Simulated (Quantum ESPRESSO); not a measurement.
# PbO (Litharge) (P4/nmm) in Quantum ESPRESSO: a series of runs, part 2 of 2

Quantum ESPRESSO 7.5. Earlier steps stand in the parts before.

**4. Dielectric tensor, LDA**

pw.in

```
&CONTROL
  calculation = 'scf'
  prefix = 'pwscf'
  outdir = './tmp'
  pseudo_dir = './pseudo'
  tprnfor = .true.
  tstress = .true.
  disk_io = 'low'
/
&SYSTEM
  ibrav = 0
  celldm(1) = 8
  nat = 4
  ntyp = 2
  ecutwfc = 45
  ecutrho = 360
  nbnd = 28
  occupations = 'smearing'
  smearing = 'fd'
  degauss = 0.00367493
/
&ELECTRONS
  conv_thr = 8d-10
  electron_maxstep = 120
  mixing_beta = 0.5
/
ATOMIC_SPECIES
Pb   207.2000 pb_lda_v1.uspp.F.UPF
O     15.9990 o_lda_v1.2.uspp.F.UPF
CELL_PARAMETERS alat
  0.9425009046571   0.0000000000000   0.0000000000000
  0.0000000000000   0.9425009046571   0.0000000000000
  0.0000000000000   0.0000000000000   1.1834409855469
ATOMIC_POSITIONS crystal
Pb     0.5000000000    0.0000000000    0.7600000000
Pb     0.0000000000    0.5000000000    0.2400000000
O      0.5000000000    0.5000000000    0.0000000000
O      0.0000000000    0.0000000000    0.0000000000
K_POINTS automatic
8 8 6 1 1 1
```

gamma.in

```
&CONTROL
  calculation = 'bands'
  prefix = 'pwscf'
  outdir = './tmp'
  pseudo_dir = './pseudo'
  disk_io = 'low'
  verbosity = 'high'
/
&SYSTEM
  ibrav = 0
  celldm(1) = 8
  nat = 4
  ntyp = 2
  ecutwfc = 45
  ecutrho = 360
  nbnd = 28
  occupations = 'smearing'
  smearing = 'fd'
  degauss = 0.00367493
/
&ELECTRONS
  conv_thr = 1d-08
  electron_maxstep = 120
  mixing_beta = 0.5
  diago_full_acc = .true.
  startingwfc = 'random'
/
ATOMIC_SPECIES
Pb   207.2000 pb_lda_v1.uspp.F.UPF
O     15.9990 o_lda_v1.2.uspp.F.UPF
CELL_PARAMETERS alat
  0.9425009046571   0.0000000000000   0.0000000000000
  0.0000000000000   0.9425009046571   0.0000000000000
  0.0000000000000   0.0000000000000   1.1834409855469
ATOMIC_POSITIONS crystal
Pb     0.5000000000    0.0000000000    0.7600000000
Pb     0.0000000000    0.5000000000    0.2400000000
O      0.5000000000    0.5000000000    0.0000000000
O      0.0000000000    0.0000000000    0.0000000000
K_POINTS crystal
1
0.0 0.0 0.0 1
```

scf2.in

```
&CONTROL
  calculation = 'scf'
  prefix = 'pwscf'
  outdir = './tmp'
  pseudo_dir = './pseudo'
  tprnfor = .true.
  tstress = .true.
  disk_io = 'low'
/
&SYSTEM
  ibrav = 0
  celldm(1) = 8
  nat = 4
  ntyp = 2
  ecutwfc = 45
  ecutrho = 360
  nbnd = 28
  occupations = 'fixed'
/
&ELECTRONS
  conv_thr = 1d-13
  electron_maxstep = 120
  mixing_beta = 0.5
  startingpot = 'file'
/
ATOMIC_SPECIES
Pb   207.2000 pb_lda_v1.uspp.F.UPF
O     15.9990 o_lda_v1.2.uspp.F.UPF
CELL_PARAMETERS alat
  0.9425009046571   0.0000000000000   0.0000000000000
  0.0000000000000   0.9425009046571   0.0000000000000
  0.0000000000000   0.0000000000000   1.1834409855469
ATOMIC_POSITIONS crystal
Pb     0.5000000000    0.0000000000    0.7600000000
Pb     0.0000000000    0.5000000000    0.2400000000
O      0.5000000000    0.5000000000    0.0000000000
O      0.0000000000    0.0000000000    0.0000000000
K_POINTS automatic
8 8 6 1 1 1
```

ph.in

```
dielectric of PbO
&INPUTPH
  prefix = 'pwscf'
  outdir = './tmp'
  tr2_ph = 1d-18
  fildyn = 'dyn'
  niter_ph = 90
  alpha_mix(1) = 0.7
  epsil = .true.
  trans = .false.
  zeu = .true.
/
0.0000000000 0.0000000000 0.0000000000
```

Potentials or basis: GBRV 1.5 LDA.

Run with:

```sh
$ OMP_NUM_THREADS=1 pw.x -in pw.in > pw.out
$ OMP_NUM_THREADS=1 pw.x -in gamma.in > gamma.out
$ OMP_NUM_THREADS=1 pw.x -in scf2.in > scf2.out
$ OMP_NUM_THREADS=1 ph.x -in ph.in > ph.out
```

pw.out:

```text
This program is part of the open-source Quantum ESPRESSO suite
     for quantum simulation of materials; please cite
[... 9 lines left out ...]
     --------------------
     sticks:   dense  smooth     PW     G-vecs:    dense   smooth      PW
     Sum        1617     805    241                62081    21877    3565

     Using Slab Decomposition

     bravais-lattice index     =            0
     lattice parameter (alat)  =       8.0000  a.u.
     unit-cell volume          =     538.2451 (a.u.)^3
     number of atoms/cell      =            4
     number of atomic types    =            2
     number of electrons       =        40.00
     number of Kohn-Sham states=           28
     kinetic-energy cutoff     =      45.0000  Ry
     charge density cutoff     =     360.0000  Ry
     scf convergence threshold =      8.0E-10
     mixing beta               =       0.5000
     number of iterations used =            8  plain     mixing
     Exchange-correlation= SLA  PZ   NOGX NOGC
                           (   1   1   0   0   0   0   0)

     celldm(1)=   8.000000  celldm(2)=   0.000000  celldm(3)=   0.000000
     celldm(4)=   0.000000  celldm(5)=   0.000000  celldm(6)=   0.000000

     crystal axes: (cart. coord. in units of alat)
               a(1) = (   0.942501   0.000000   0.000000 )
               a(2) = (   0.000000   0.942501   0.000000 )
               a(3) = (   0.000000   0.000000   1.183441 )

     reciprocal axes: (cart. coord. in units 2 pi/alat)
               b(1) = (  1.061007  0.000000  0.000000 )
               b(2) = (  0.000000  1.061007  0.000000 )
               b(3) = (  0.000000  0.000000  0.844994 )

     PseudoPot. # 1 for Pb read from file:
     pb_lda_v1.uspp.F.UPF
     Pseudo is Ultrasoft + core correction, Zval = 14.0
     Generated by new atomic code, or converted to UPF format
     Using radial grid of  899 points,  6 beta functions with:
                l(1) =   0
                l(2) =   0
                l(3) =   1
                l(4) =   1
                l(5) =   2
                l(6) =   2
     Q(r) pseudized with  6 coefficients,  rinner =    1.000   1.000   1.000
                                                       1.000   1.000

     PseudoPot. # 2 for O  read from file:
     o_lda_v1.2.uspp.F.UPF
     Pseudo is Ultrasoft + core correction, Zval =  6.0
     Generated by new atomic code, or converted to UPF format
     Using radial grid of  737 points,  5 beta functions with:
                l(1) =   0
                l(2) =   0
                l(3) =   1
                l(4) =   1
                l(5) =   2
     Q(r) pseudized with  8 coefficients,  rinner =    0.900   0.900   0.900
                                                       0.900   0.900

     atomic species   valence    mass     pseudopotential
     Pb               14.00   207.20000     Pb( 1.00)
     O                 6.00    15.99900     O ( 1.00)

     16 Sym. Ops., with inversion, found ( 8 have fractional translation)

   Cartesian axes

     site n.     atom                  positions (alat units)
         1        Pb     tau(   1) = (   0.4712505   0.0000000   0.8994151  )
         2        Pb     tau(   2) = (   0.0000000   0.4712505   0.2840258  )
         3        O      tau(   3) = (   0.4712505   0.4712505   0.0000000  )
         4        O      tau(   4) = (   0.0000000   0.0000000   0.0000000  )

     number of k points=    30  Fermi-Dirac smearing, width (Ry)=  0.0037
                       cart. coord. in units 2pi/alat
        k(    1) = (   0.0663129   0.0663129   0.0704161), wk =   0.0416667
        k(    2) = (   0.0663129   0.0663129   0.2112484), wk =   0.0416667
        k(    3) = (   0.0663129   0.0663129   0.3520806), wk =   0.0416667
        k(    4) = (   0.0663129   0.1989388   0.0704161), wk =   0.0833333
        k(    5) = (   0.0663129   0.1989388   0.2112484), wk =   0.0833333
        k(    6) = (   0.0663129   0.1989388   0.3520806), wk =   0.0833333
[... 22 lines left out ...]
        k(   29) = (   0.4641905   0.4641905   0.2112484), wk =   0.0416667
        k(   30) = (   0.4641905   0.4641905   0.3520806), wk =   0.0416667

     Dense  grid:    62081 G-vectors     FFT dimensions: (  48,  48,  60)

     Smooth grid:    21877 G-vectors     FFT dimensions: (  36,  36,  45)

     Check: negative core charge=   -0.000003

     Initial potential from superposition of free atoms

     starting charge      39.9964, renormalised to      40.0000

     negative rho (up, down):  3.211E-02 0.000E+00
     Starting wfcs are   26 randomized atomic wfcs +    2 random wfcs

     Self-consistent Calculation

     iteration #  1     ecut=    45.00 Ry     beta= 0.50
     Davidson diagonalization with overlap
     ethr =  1.00E-02,  avg # of iterations =  5.1

     negative rho (up, down):  3.039E-02 0.000E+00

     total energy              =    -392.09312013 Ry
     estimated scf accuracy    <       1.34803209 Ry

     iteration #  2     ecut=    45.00 Ry     beta= 0.50
     Davidson diagonalization with overlap
     ethr =  3.37E-03,  avg # of iterations =  2.0

     negative rho (up, down):  3.172E-02 0.000E+00

     total energy              =    -392.24948733 Ry
     estimated scf accuracy    <       2.26157946 Ry

     iteration #  3     ecut=    45.00 Ry     beta= 0.50
     Davidson diagonalization with overlap
     ethr =  3.37E-03,  avg # of iterations =  2.0

     negative rho (up, down):  3.165E-02 0.000E+00

     total energy              =    -392.66057446 Ry
     estimated scf accuracy    <       0.04324870 Ry

     iteration #  4     ecut=    45.00 Ry     beta= 0.50
     Davidson diagonalization with overlap
     ethr =  1.08E-04,  avg # of iterations =  1.4
[... 74 lines left out ...]
     negative rho (up, down):  3.193E-02 0.000E+00

     total energy              =    -392.66418553 Ry
     estimated scf accuracy    <       0.00000004 Ry

     iteration # 11     ecut=    45.00 Ry     beta= 0.50
     Davidson diagonalization with overlap
     ethr =  1.04E-10,  avg # of iterations =  2.2

     negative rho (up, down):  3.193E-02 0.000E+00

     total energy              =    -392.66418554 Ry
     estimated scf accuracy    <          1.5E-09 Ry

     iteration # 12     ecut=    45.00 Ry     beta= 0.50
     Davidson diagonalization with overlap
     ethr =  3.87E-12,  avg # of iterations =  5.4

     negative rho (up, down):  3.193E-02 0.000E+00

     End of self-consistent calculation

          k = 0.0663 0.0663 0.0704 (  2725 PWs)   bands (ev):

    -9.6641  -9.1974  -7.5846  -7.5770  -7.5158  -7.5082  -7.4297  -7.3730
    -7.3610  -7.3376  -7.3273  -5.9020   0.7684   1.8549   4.0912   4.1953
     6.4957   6.5248   6.8225   8.2371  10.7962  13.0650  13.2687  14.0978
    14.7885  15.0215  15.8821  16.7485

          k = 0.0663 0.0663 0.2112 (  2730 PWs)   bands (ev):

    -9.6531  -9.1898  -7.5637  -7.5591  -7.5222  -7.4961  -7.4203  -7.3909
    -7.3866  -7.3517  -7.3316  -5.8959   0.0735   2.8149   4.1562   4.2694
     6.4578   6.5687   6.8202   7.9650  10.4852  12.1360  12.6171  13.8587
    15.8073  15.8209  16.1852  16.7601

          k = 0.0663 0.0663 0.3521 (  2743 PWs)   bands (ev):

    -9.6421  -9.1821  -7.5418  -7.5351  -7.5282  -7.4710  -7.4323  -7.4213
    -7.3936  -7.3610  -7.3457  -5.8898  -0.3203   3.5725   4.1745   4.3478
     6.4172   6.7101   6.8174   7.4871  10.3603  11.5066  12.1804  13.4099
    16.5323  16.5831  16.7432  17.1276

          k = 0.0663 0.1989 0.0704 (  2727 PWs)   bands (ev):

    -9.6044  -9.2166  -7.5749  -7.5559  -7.4942  -7.4905  -7.4368  -7.3791
    -7.3686  -7.3427  -7.2474  -5.9897   0.7391   1.7368   4.1459   4.4416
     6.0248   6.2820   6.7648   8.1782  11.4510  12.0481  13.3382  14.0699
    14.5684  15.1312  16.3260  16.7573

          k = 0.0663 0.1989 0.2112 (  2741 PWs)   bands (ev):
[... 160 lines left out ...]
          k = 0.4642 0.4642 0.0704 (  2760 PWs)   bands (ev):

    -9.3568  -9.3412  -7.4938  -7.4930  -7.4147  -7.4006  -7.3537  -7.3506
    -7.3407  -7.3353  -6.5758  -6.4923   0.0838   0.1627   4.7836   4.9405
     6.3981   6.6855   7.1199   7.3265   9.6935   9.7397  13.4107  13.5632
    15.8305  16.0017  16.7838  16.9214

          k = 0.4642 0.4642 0.2112 (  2766 PWs)   bands (ev):

    -9.3565  -9.3404  -7.4823  -7.4774  -7.4171  -7.4010  -7.3858  -7.3731
    -7.3629  -7.3576  -6.5179  -6.4395   0.1082   0.2063   4.4871   4.7191
     6.2890   6.4497   7.1527   7.3255  10.3464  10.3777  13.4346  13.7631
    14.7481  15.1017  16.7609  16.7620

          k = 0.4642 0.4642 0.3521 (  2760 PWs)   bands (ev):

    -9.3563  -9.3396  -7.4762  -7.4576  -7.4282  -7.4076  -7.4028  -7.3968
    -7.3780  -7.3756  -6.4648  -6.3906   0.1341   0.2511   4.2432   4.5273
     6.0916   6.2712   7.1734   7.3245  11.3939  11.4057  12.8049  13.4553
    13.8950  14.5453  16.7622  16.7629

     the Fermi energy is     8.9695 ev

!    total energy              =    -392.66418554 Ry
     estimated scf accuracy    <          2.6E-10 Ry
     smearing contrib. (-TS)   =      -0.00000000 Ry
     internal energy E=F+TS    =    -392.66418553 Ry

     The total energy is F=E-TS. E is the sum of the following terms:
     one-electron contribution =    -108.16128164 Ry
     hartree contribution      =      83.24529572 Ry
     xc contribution           =    -140.61019640 Ry
     ewald contribution        =    -227.13800322 Ry

     convergence has been achieved in  12 iterations

     negative rho (up, down):  3.193E-02 0.000E+00

     Forces acting on atoms (cartesian axes, Ry/au):

     atom    1 type  1   force =     0.00000000    0.00000000    0.02422137
     atom    2 type  1   force =     0.00000000    0.00000000   -0.02422137
     atom    3 type  2   force =     0.00000000    0.00000000    0.00000000
     atom    4 type  2   force =     0.00000000    0.00000000    0.00000000

     Total force =     0.034254     Total SCF correction =     0.000102

     Computing stress (Cartesian axis) and pressure

     negative rho (up, down):  3.193E-02 0.000E+00
          total   stress  (Ry/bohr**3)                   (kbar)     P=      -38.93
  -0.00026882   0.00000000   0.00000000          -39.54        0.00        0.00
   0.00000000  -0.00026882   0.00000000            0.00      -39.54        0.00
   0.00000000   0.00000000  -0.00025627            0.00        0.00      -37.70

=------------------------------------------------------------------------------=
   JOB DONE.
=------------------------------------------------------------------------------=
```

Hardware: 1 thread of Intel Xeon at 2.50GHz (Skylake/Cascade Lake), shared host.

Results:

```
Free energy                             : -5342.4684 eV
Pressure                                : -3.9 GPa
Largest force                           : 0.624 eV/Å
Electronic dielectric tensor (diagonal) : 6.92, 6.92, 6.31
Born charges (mean of the diagonal)     : Pb +2.86; O -2.86 e
```

Forces on the atoms (eV/Å):
```
Pb   0.000  0.000  0.624
Pb   0.000  0.000 -0.624
O    0.000  0.000  0.000
O    0.000  0.000  0.000
```

Levels at points of the mesh, in eV from the valence-band top:
| k point | band 16 | band 17 | band 18 | band 19 | band 20 | band 21 | band 22 | band 23 | band 24 | band 25 |
| --- | --- | --- | --- | --- | --- | --- | --- | --- | --- | --- |
| (0.06, 0.06, 0.08) | -4.04 | -1.74 | -1.71 | -1.41 | 0.00 | 2.56 | 4.83 | 5.03 | 5.86 | 6.55 |

Electronic dielectric tensor:
```
6.92 0.00 0.00
0.00 6.92 0.00
0.00 0.00 6.31
```

Born effective charge tensors (e):
atom 1, Pb
```
3.14 0.00 0.00
0.00 3.14 0.00
0.00 0.00 2.29
```
atom 2, Pb
```
3.14 0.00 0.00
0.00 3.14 0.00
0.00 0.00 2.29
```
atom 3, O
```
-3.14  0.00  0.00
 0.00 -3.14  0.00
 0.00  0.00 -2.30
```
atom 4, O
```
-3.14  0.00  0.00
 0.00 -3.14  0.00
 0.00  0.00 -2.30
```

Caveat: the cell is more than 3 GPa from zero pressure, which shifts response properties. The run has no spin-orbit coupling, so splittings on Pb are missing.

**5. Overview**

| k mesh | pressure (GPa) | largest force (eV/Å) |
| --- | --- | --- |
| 4 × 4 × 4, shifted | -3.9 | 0.62 |
| 6 × 6 × 6, shifted | -3.9 | 0.62 |
| 8 × 8 × 6, shifted | -3.9 | 0.62 |

Alike in all rows: task dielectric tensor; level LDA; potentials or basis GBRV 1.5 LDA; no spin polarisation; cell as given; cutoff (eV) 612; smearing fermi-dirac 0.05 eV.

Caveats: the cell is more than 3 GPa from zero pressure, which shifts response properties.

Total energies depend on the potentials used, so only differences within one code and one set of settings carry meaning.
